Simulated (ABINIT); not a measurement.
# MoP (P-6m2) in ABINIT: settings compared

Aim: see how the results for MoP move with the level of theory and the settings. Levels: WC, PBE, PBEsol. Tasks: band structure.

All numbers are computed with ABINIT 10.8.3 (patched build); they aren't measurements. Logs are shortened: lines on timing, memory, paths and dates and some standing lists are left out, and cuts for length are marked. The log counts tension as positive stress, the text compression.

## Step 1: Starting point

The structure is hexagonal, space group P-6m2 (No. 187). Conventional cell: a = 3.223 Å, b = 3.223 Å, c = 3.191 Å, α = 90.00°, β = 90.00°, γ = 120.00°. Around Mo (site symmetry -6m2) lie 6 P at 2.45 Å. P (site symmetry -6m2) has 6 Mo at 2.45 Å as nearest neighbours.

## Step 2: Band structure, WC

run.abi

```
# Datasets: ground state, then fixed potential
ndtset 2

# Pseudopotentials
pp_dirpath "./"
pseudos "Mo.GGA_PBE-JTH.xml, P.GGA_PBE-JTH.xml"

# Structure
acell 3*1.0 Angstrom
rprim
     3.2230000000     0.0000000000     0.0000000000
    -1.6115000000     2.7911998764     0.0000000000
     0.0000000000     0.0000000000     3.1910000000
ntypat 2
znucl 42 15
natom 2
typat 1 2
xred
     0.0000000000     0.0000000000     0.0000000000
     0.3333333333     0.6666666667     0.5000000000

# Plane-wave basis
ecut 20.0
pawecutdg 40.0

# Exchange and correlation
ixc 23

# Bands and occupations
occopt 3
tsmear 0.00183747

# SCF cycle
nstep 100

# Output
iomode 3
prtwf 0
prteig 0
prtebands 0
enunit 1
prtden1 1

# Dataset 1
kptopt1 1
ngkpt1 10 10 8
nshiftk1 1
shiftk1 0.0 0.0 0.0
nband1 14
tolvrs1 1.0e-9

# Dataset 2: bands along G-M-K-G-A-L-H-A
iscf2 -2
getden2 1
nband2 18
nbdbuf2 2
tolwfr2 1.0e-12
kptopt2 -7
ndivsm2 6
prteig2 1
prtvol2 -3
kptbounds2
     0.0000000000     0.0000000000     0.0000000000
     0.5000000000     0.0000000000     0.0000000000
     0.3333333333     0.3333333333     0.0000000000
     0.0000000000     0.0000000000     0.0000000000
     0.0000000000     0.0000000000     0.5000000000
     0.5000000000     0.0000000000     0.5000000000
     0.3333333333     0.3333333333     0.5000000000
     0.0000000000     0.0000000000     0.5000000000
```

Potentials or basis: JTH PAW PBE v2.0.

The run is started by

```sh
> abinit run.abi > log 2>&1
```

run.abo:

```text
.Version 10.8.3 of ABINIT
 DATASET    1 : space group P-6 m 2 (#187); Bravais hP (primitive hexag.)
================================================================================
 Values of the parameters that define the memory need for DATASET  1.
     intxc =       0    ionmov =       0      iscf =      17    lmnmax =      18
     lnmax =       6     mgfft =      27  mpssoang =       3    mqgrid =    3001
     natom =       2  nloc_mem =       2    nspden =       1   nspinor =       1
    nsppol =       1      nsym =      12    n1xccc =       1    ntypat =       2
    occopt =       3   xclevel =       2
       mpw =         839          nfft =       19683          nkpt =          70
 PAW method is used; the additional fine FFT grid is defined by:
   mgfftf=        36    nfftf =     46656
================================================================================
================================================================================

 DATASET    2 : space group P-6 m 2 (#187); Bravais hP (primitive hexag.)
================================================================================
 Values of the parameters that define the memory need for DATASET  2.
     intxc =       0    ionmov =       0      iscf =      -2    lmnmax =      18
     lnmax =       6     mgfft =      27  mpssoang =       3    mqgrid =    3001
     natom =       2  nloc_mem =       2    nspden =       1   nspinor =       1
    nsppol =       1      nsym =      12    n1xccc =       1    ntypat =       2
    occopt =       3   xclevel =       2
       mpw =         846          nfft =       19683          nkpt =          66
 PAW method is used; the additional fine FFT grid is defined by:
   mgfftf=        36    nfftf =     46656
================================================================================
================================================================================

--------------------------------------------------------------------------------
------------- Echo of variables that govern the present computation ------------
--------------------------------------------------------------------------------
 -outvars: echo values of preprocessed input variables --------
            acell      1.8897261259E+00  1.8897261259E+00  1.8897261259E+00 Bohr
              amu      9.59400000E+01  3.09737620E+01
             ecut      2.00000000E+01 Hartree
           enunit           1
           getden1          0
           getden2          1
             iscf1         17
             iscf2         -2
              ixc          23
           jdtset        1    2
           kptopt1          1
           kptopt2         -7
         kptrlatt       10    0    0      0   10    0      0    0    8
          kptrlen1     4.82409285E+01
          kptrlen2     3.00000000E+01
            natom           2
            nband1         14
            nband2         18
           nbdbuf1          0
           nbdbuf2          2
           ndtset           2
           ndivsm1          0
           ndivsm2          6
            ngfft          27      27      27
          ngfftdg          36      36      36
             nkpt1         70
             nkpt2         66
            nstep         100
             nsym          12
           ntypat           2
           occopt           3
        pawecutdg      4.00000000E+01 Hartree
         pawxcdev           0
        prtebands           0
           prteig1          0
           prteig2          1
           prtvol1          0
           prtvol2         -3
            prtwf           0
            rprim      3.2230000000E+00  0.0000000000E+00  0.0000000000E+00
                      -1.6115000000E+00  2.7911998764E+00  0.0000000000E+00
                       0.0000000000E+00  0.0000000000E+00  3.1910000000E+00
           shiftk1     0.00000000E+00  0.00000000E+00  0.00000000E+00
           shiftk2     5.00000000E-01  5.00000000E-01  5.00000000E-01
          spgroup         187
           tolvrs1     1.00000000E-09
           tolvrs2     0.00000000E+00
           tolwfr1     0.00000000E+00
           tolwfr2     1.00000000E-12
[... 241 lines left out ...]

 Fine grid specifications (used for densities):

 getcut: wavevector=  0.0000  0.0000  0.0000  ngfft=  36  36  36
         ecut(hartree)=     40.000   => boxcut(ratio)=   2.07610
--------------------------------------------------------------------------------

================================================================================
 Non-SCF case, kpt    1 (  0.00000  0.00000  0.00000), residuals and eigenvalues=
  7.89E-13  6.46E-13  4.20E-13  1.53E-13  2.58E-13  4.82E-13  4.87E-13  2.75E-13
  6.05E-13  4.53E-13  3.52E-13  9.60E-13  1.30E-13  5.18E-13  9.40E-13  4.31E-13
  9.97E-13  7.07E-12
 -1.7686E+00 -8.1900E-01 -8.1080E-01 -8.1080E-01 -3.2497E-02  3.2559E-01
  3.5834E-01  3.5834E-01  4.5338E-01  4.9000E-01  4.9000E-01  6.3151E-01
  6.3151E-01  6.8307E-01  8.0908E-01  8.0984E-01  8.0984E-01  9.8579E-01
 Non-SCF case, kpt    2 (  0.05000  0.00000  0.00000), residuals and eigenvalues=
  5.23E-13  3.89E-13  3.58E-13  2.24E-13  3.50E-13  2.13E-13  2.28E-13  5.16E-13
  3.49E-13  4.27E-13  1.64E-13  4.81E-13  4.61E-13  5.99E-13  9.44E-13  9.80E-13
  5.81E-13  1.49E-04
[... 437 lines left out ...]
 Non-SCF case, kpt   65 (  0.02778  0.02778  0.50000), residuals and eigenvalues=
  3.19E-13  6.14E-13  3.26E-13  4.40E-13  3.20E-13  9.35E-13  8.24E-13  9.76E-13
  2.83E-13  2.03E-13  5.99E-13  9.95E-13  3.83E-13  5.74E-13  5.12E-13  9.82E-13
  7.32E-08  1.36E-06
 -1.7679E+00 -8.2978E-01 -8.1012E-01 -8.0991E-01  5.7949E-02  1.9274E-01
  3.7763E-01  3.7809E-01  4.1629E-01  4.1993E-01  5.2882E-01  5.8528E-01
  5.9170E-01  7.7611E-01  8.0185E-01  9.4866E-01  9.9865E-01  1.0120E+00
 Non-SCF case, kpt   66 (  0.00000  0.00000  0.50000), residuals and eigenvalues=
  7.93E-13  8.36E-13  7.15E-13  3.06E-13  3.59E-13  6.57E-13  9.80E-13  7.31E-13
  6.88E-13  4.10E-13  6.02E-13  5.09E-13  1.29E-13  5.45E-13  7.77E-13  6.98E-13
  9.20E-10  5.11E-07
 -1.7679E+00 -8.2984E-01 -8.0985E-01 -8.0985E-01  5.7724E-02  1.9095E-01
  3.7988E-01  3.7988E-01  4.1813E-01  4.1813E-01  5.2804E-01  5.8800E-01
  5.8800E-01  7.7009E-01  7.9806E-01  9.6184E-01  9.9823E-01  9.9823E-01

--- !ResultsGS
iteration_state: {dtset: 2, }
comment   : Summary of ground state results
lattice_vectors:
- [  6.0905873,   0.0000000,   0.0000000, ]
- [ -3.0452937,   5.2746033,   0.0000000, ]
- [  0.0000000,   0.0000000,   6.0301161, ]
lattice_lengths: [   6.09059,    6.09059,    6.03012, ]
lattice_angles: [ 90.000,  90.000, 120.000, ] # degrees, (23, 13, 12)
lattice_volume:   1.9372008E+02
convergence: {deltae:  0.000E+00, res2:  0.000E+00, residm:  9.972E-13, diffor:  0.000E+00, }
etotal    :  -7.56048484E+01
entropy   :   0.00000000E+00
fermie    :   4.79343390E-01
cartesian_stress_tensor: null
pressure_GPa: null
xred      :
- [  0.0000E+00,   0.0000E+00,   0.0000E+00, Mo]
- [  3.3333E-01,   6.6667E-01,   5.0000E-01,  P]
cartesian_forces: null
force_length_stats: {min: null, max: null, mean: null, }
...

 Integrated electronic density in atomic spheres:
 ------------------------------------------------
 Atom  Sphere_radius  Integrated_density
    1        2.20740         11.34080799
    2        1.60765          1.59513243

================================================================================

 ----iterations are completed or convergence reached----

 Mean square residual over all n,k,spin=   52.691E-14; max=  99.723E-14
 reduced coordinates (array xred) for    2 atoms
       0.000000000000      0.000000000000      0.000000000000
       0.333333333333      0.666666666667      0.500000000000

 cartesian coordinates (angstrom) at end:
    1      0.00000000000000     0.00000000000000     0.00000000000000
    2     -0.00000000000000     1.86079991760000     1.59550000000000
 length scales=  1.889726125908  1.889726125908  1.889726125908 bohr
              =  1.000000000000  1.000000000000  1.000000000000 angstroms
 Eigenvalues (   eV  ) for nkpt=  66  k points:
 kpt#   1, nband= 18, wtk=  1.00000, kpt=  0.0000  0.0000  0.0000 (reduced coord)
 -48.12695  -22.28626  -22.06309  -22.06309   -0.88429    8.85988    9.75085    9.75085
  12.33698   13.33360   13.33360   17.18435   17.18435   18.58740   22.01626   22.03688
  22.03688   26.82484
 kpt#   2, nband= 18, wtk=  1.00000, kpt=  0.0500  0.0000  0.0000 (reduced coord)
 -48.12615  -22.28512  -22.07171  -22.06505   -0.83789    8.84475    9.69771    9.79080
  12.01820   13.31452   13.68878   16.96768   17.08878   18.76752   21.68439   22.20024
  22.53716   26.63824
 kpt#   3, nband= 18, wtk=  1.00000, kpt=  0.1000  0.0000  0.0000 (reduced coord)
 -48.12383  -22.28182  -22.09667  -22.07073   -0.70056    8.74801    9.60586    9.90852
  11.48798   13.25988   14.32405   16.44526   16.83647   19.22153   21.50417   22.64637
  23.13302   26.10324
 kpt#   4, nband= 18, wtk=  1.00000, kpt=  0.1500  0.0000  0.0000 (reduced coord)
 -48.12022  -22.27668  -22.13534  -22.07958   -0.47790    8.48072    9.59760   10.09759
  10.96706   13.17657   15.00680   15.81537   16.49810   19.76279   21.53165   23.30115
  23.65753   25.53388
 kpt#   5, nband= 18, wtk=  1.00000, kpt=  0.2000  0.0000  0.0000 (reduced coord)
[... 233 lines left out ...]
  11.01883   11.81958   14.52977   15.58971   16.81860   22.03356   22.45562   24.66770
  26.19071   27.11839
 kpt#  64, nband= 18, wtk=  1.00000, kpt=  0.0556  0.0556  0.5000 (reduced coord)
 -48.10372  -22.57440  -22.06588  -22.04409    1.59528    5.38721   10.08717   10.16365
  11.19473   11.57397   14.44819   15.75707   16.38759   21.54067   22.09921   25.21473
  27.22558   27.27823
 kpt#  65, nband= 18, wtk=  1.00000, kpt=  0.0278  0.0278  0.5000 (reduced coord)
 -48.10579  -22.57948  -22.04448  -22.03881    1.57688    5.24479   10.27590   10.28834
  11.32777   11.42678   14.39004   15.92627   16.10099   21.11895   21.81939   25.81429
  27.17460   27.53797
 kpt#  66, nband= 18, wtk=  1.00000, kpt=  0.0000  0.0000  0.5000 (reduced coord)
 -48.10651  -22.58122  -22.03705  -22.03705    1.57076    5.19589   10.33705   10.33705
  11.37776   11.37776   14.36864   16.00017   16.00017   20.95518   21.71635   26.17305
  27.16313   27.16314

== END DATASET(S) ==============================================================
================================================================================

 -outvars: echo values of variables after computation  --------
            acell      1.8897261259E+00  1.8897261259E+00  1.8897261259E+00 Bohr
           etotal1    -7.5604848373E+01
            fcart1    -0.0000000000E+00 -0.0000000000E+00 -0.0000000000E+00
                      -0.0000000000E+00 -0.0000000000E+00 -0.0000000000E+00
            rprim      3.2230000000E+00  0.0000000000E+00  0.0000000000E+00
                      -1.6115000000E+00  2.7911998764E+00  0.0000000000E+00
                       0.0000000000E+00  0.0000000000E+00  3.1910000000E+00
           strten1     4.9362204279E-05  4.9362204251E-05  8.1571060199E-05
                       0.0000000000E+00  0.0000000000E+00  0.0000000000E+00
           xangst      0.0000000000E+00  0.0000000000E+00  0.0000000000E+00
                      -2.9463936944E-16  1.8607999176E+00  1.5955000000E+00
             xred      0.0000000000E+00  0.0000000000E+00  0.0000000000E+00
                       3.3333333333E-01  6.6666666667E-01  5.0000000000E-01
 Calculation completed.
```

It took 34 s on 1 thread of Arm Neoverse V2, shared host; peak memory 0.12 GiB.

What came out:

- Free energy: -2057.3127 eV
- Pressure: -1.8 GPa
- Band gap on the k mesh: none (metal or under the smearing width)
- Valence electrons inside the program's atomic spheres: Mo 11.34; P 1.60

Levels at the corners of the path, in eV from the Fermi level:
```csv
point,band 6,band 7,band 8,band 9,band 10,band 11,band 12,band 13,band 14,band 15
Γ,-4.18,-3.29,-3.29,-0.71,0.29,0.29,4.14,4.14,5.54,8.97
M,-7.26,-3.93,-3.74,-1.26,-0.41,1.73,2.37,4.66,6.14,8.36
K,-6.57,-5.26,-3.74,-1.50,-0.06,0.67,0.81,6.85,8.87,10.90
Γ,-4.18,-3.29,-3.29,-0.71,0.29,0.29,4.14,4.14,5.54,8.97
A,-7.85,-2.71,-2.71,-1.67,-1.67,1.33,2.96,2.96,7.91,8.67
L,-6.13,-5.29,-4.42,-1.05,1.45,1.84,3.56,5.05,6.22,6.70
H,-6.88,-5.69,-3.24,-1.32,1.54,3.31,4.24,4.25,4.99,5.54
A,-7.85,-2.71,-2.71,-1.67,-1.67,1.33,2.96,2.96,7.91,8.67
```

Caveat: the PAW data sets were made with another functional, which shifts forces and pressure a little.

[end of part 1 of 2]
